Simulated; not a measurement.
## ZrAg

```
Zr Ag
1.0
     3.46800    0.00000    0.00000
     0.00000    3.46800    0.00000
     0.00000    0.00000    6.60300
Zr Ag
2 2
Direct
  0.00000 0.50000 0.64500
  0.50000 0.00000 0.35500
  0.00000 0.50000 0.10500
  0.50000 0.00000 0.89500
```

Atoms are numbered in the order listed.

The cell is COD entry 1509569, as deposited and not checked against the literature; nothing was relaxed.

Level of theory: DFT, PBE, all-electron LAPW, scalar-relativistic.

Numerical set-up: a Γ-centred 10×10×5 k mesh, Fermi–Dirac smearing of 0.05 eV, basis error target 0.5 meV/atom, no spin polarisation.

- Largest force: 0.457 eV/Å on Ag3
- Volume per atom: 19.85 Å³

(1) Give the computed value. Löwdin charges (with 0.48 e of the cell spilling out of the atomic basis, so their sizes and signs hang on that basis).

(2) Stress xx, yy, zz (compression positive): what does the calculation give?

(3) Give the computed value. Band gap.

(4) Give the computed value. Density of states at the Fermi level (0.2 eV bin).

(5) Give the computed value. Pressure at this cell.

Answers

(1) Zr1 -0.02, Ag3 0.25 e.

(2) 2.45, 2.45, 2.83 GPa.

(3) none: bands cross the Fermi level, a metal.

(4) 2.65 states/eV per cell.

(5) 2.57 GPa.

Time and hardware: the run behind this (4 atoms in its input) needed 65 s of wall time on one thread (processor not recorded). Command: `dft run input.yaml --threads 1 --pin off --max-ram 3072MiB --backend cpu --events-out ev --progress --plain --runs-dir out`. The program was a development build.
